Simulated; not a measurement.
This script for a surface slab of InP, space group F-43m with the Python package of the program (0.2.0) holds a mistake.

The script, `inp_slab.py`:
```python
# -*- coding: utf-8 -*-
"""Slab calculation for InP."""

import dft as az
from ase import Atoms
from ase.build import surface
import numpy as np

XC = "PBE"
ECUT = 550
SMEARING_WIDTH = 0.1

atoms = Atoms(
    ["In", "P"],
    scaled_positions=[
        [0.0, 0.0, 0.0],
        [0.25, 0.25, 0.25],
    ],
    cell=[
        [0.0, 2.9305, 2.9305],
        [2.9305, 0.0, 2.9305],
        [2.9305, 2.9305, 0.0],
    ],
    pbc=True,
)
# Miller indices count the vectors of the cell as typed
slab = surface(atoms, (0, 1, 0), 2, vacuum=6.0)
slab.pbc = True

print(slab.get_chemical_formula(), "area {:.3f} A^2, cell height {:.2f} A".format(np.linalg.norm(np.cross(slab.cell[0], slab.cell[1])), slab.cell[2, 2]))


def common(structure):
    return (
        az.Crystal.from_ase(structure).calculation()
        .functional(XC)
        .basis(ECUT)
        .occupations(az.OccupationsMethod.COLD, width=SMEARING_WIDTH)
    )


base = (
    common(slab)
    .kpoints(6, 6, 1)
    .electric_field(axis=3, dipole_correction=True)
    .relax(force_tolerance=0.03, max_steps=30)
)
result = base.run(threads=1)
report = result.report

print(f"slab free energy {report['energy']:.4f} eV, Fermi level {report['fermi_energy_ev']:.3f} eV")
for key, value in report["work_function"].items():
    if isinstance(value, float):
        print(f"{key:34s} {value:12.5f}")

# two faces, so half the excess energy for each
bulk = common(atoms).kpoints(8, 8, 8).run(threads=1).report
excess = report["free_energy_ev"] - bulk["free_energy_ev"] * len(slab) / len(atoms)
area = np.linalg.norm(np.cross(slab.cell[0], slab.cell[1]))
print(f"mean surface energy {excess / (2 * area) * 16.02177:.3f} J/m^2 ({1000 * excess / (2 * area):.1f} meV/A^2)")

print("atom   z before  z after (A)")
for atom, site in zip(slab, result.lattice.sites):
    print(f"{atom.symbol:3s} {atom.z:9.3f} {site.position_ang[2]:9.3f}")
```

```console
$ python inp_slab.py
In2P2 area 14.875 A^2, cell height 16.23 A
RunWarning: efield: at this solve's end the planar-averaged density reaches 3.75e-5 e/Å³ inside the ramp window [0.8884, 0.1116] (bound 1e-5 e/Å³); the window's nearer edge stands 4.19 Å from this solve's nearest atom along the axis. Its work functions, free energy, forces, stress, dipole, levels and responses can be off, and this figure does not tell by how much. A short vacuum, a low `basis.ecutwfc` or `basis.ecutrho_ratio` and negative occupations (`scf.occupations.method`) can put density there. See the manual's quickstart, § The vacuum guard
RunWarning: on these k-points the computed levels leave a gap of 0.2314 eV at the electron count, 2.3 widths of the cold smearing (0.1000 eV); against the step filling of these same bands (every level under the gap full, every level over it empty) smearing changes F+E_penalty+E_count by +0.891 meV and its σ→0 estimate by +0.646 meV; at least one of the two is larger in size than the energy tolerance (0.100 meV). If the cell is an insulator that change is an error of the smearing, and at this level, at the top of the filled bands, its shear elastic constants, zone-centre phonons and relaxations answer as a metal's: set scf.occupations.method: fixed, or keep cold smearing and run again at narrower and narrower scf.occupations.width until the report's smeared_filling.levels[].level_is reads stationary_minimum; where that run still warns of electron_count_residual, narrow to the width which that warning names. If it is a metal, the k-points are too few for this width: use a denser kpoints.mp_grid (more points in kpoints.list, where the deck types one)
Traceback (most recent call last):
  File "inp_slab.py", line 51, in <module>
    print(f"slab free energy {report['energy']:.4f} eV, Fermi level {report['fermi_energy_ev']:.3f} eV")
                              ~~~~~~^^^^^^^^^^
KeyError: 'energy'
$ echo $?
1
```
(Warnings from the package without file and line, repeats left out.)

Why does it end like this?

The fault: the report has no such key (the free energy stands under free_energy_ev). The correction:

```diff
--- before
+++ after
@@ -50,3 +50,3 @@
 
-print(f"slab free energy {report['energy']:.4f} eV, Fermi level {report['fermi_energy_ev']:.3f} eV")
+print(f"slab free energy {report['free_energy_ev']:.4f} eV, Fermi level {report['fermi_energy_ev']:.3f} eV")
 for key, value in report["work_function"].items():
```

With that change:

```console
$ python inp_slab.py
In2P2 area 14.875 A^2, cell height 16.23 A
RunWarning: efield: at this solve's end the planar-averaged density reaches 3.75e-5 e/Å³ inside the ramp window [0.8884, 0.1116] (bound 1e-5 e/Å³); the window's nearer edge stands 4.19 Å from this [...]
RunWarning: on these k-points the computed levels leave a gap of 0.2314 eV at the electron count, 2.3 widths of the cold smearing (0.1000 eV); against the step filling of these same bands (every [...]
slab free energy -12706.4432 eV, Fermi level 0.681 eV
ramp_position                           0.95000
ramp_width                              0.10000
amplitude_v_ang                         0.00000
dipole_field_v_ang                     -0.15708
dipole_moment_e_ang                    -0.20957
phi_plus_ev                             5.48627
phi_minus_ev                            2.93654
vacuum_level_plus_ev                    6.16707
vacuum_level_minus_ev                   3.61733
flatness_plus_ev_ang                    0.00112
flatness_minus_ev_ang                   0.00342
ramp_density_extremum_e_ang3            0.00003
ramp_density_minimum_e_ang3             0.00000
ramp_density_bound_e_ang3               0.00001
ramp_density_effective_e_ang3           0.00003
plane_spacing_ang                       0.12984
mean surface energy 0.820 J/m^2 (51.2 meV/A^2)
atom   z before  z after (A)
In      6.000     5.994
P       6.846     6.674
In      9.384     9.558
P      10.230    10.234
```
(Warnings from the package without file and line, shortened, repeats left out.)

Absolute energies stand on the zero of these potentials, so only differences at equal settings mean something. A total without «per atom» is that of the whole cell that was run. The density doesn't vanish in the vacuum (a short gap or a low cutoff), which blurs the vacuum level. The zero of the levels is a convention of the potentials, so an absolute Fermi energy is no work function. Of the deposited cell: the entry's cell lengths or inner coordinates differ somewhat from later room-temperature determinations. In a crystal with a gap the Fermi level's place inside it depends on smearing and mesh. The starting cell is as deposited in a crystallographic database; the results hold for this polymorph, which needn't be the stable one. The slab is thin and cut from the structure as given; a cut can leave two unlike or polar faces, and the surface energy is then their mean. Miller indices refer to the vectors of the cell as typed, and the lattice isn't relaxed for this functional, so relaxation and surface energy can hold strain. Wall time of the script: 29 s on 1 thread of Arm Neoverse V2, on a shared host, peak memory 0.56 GiB.
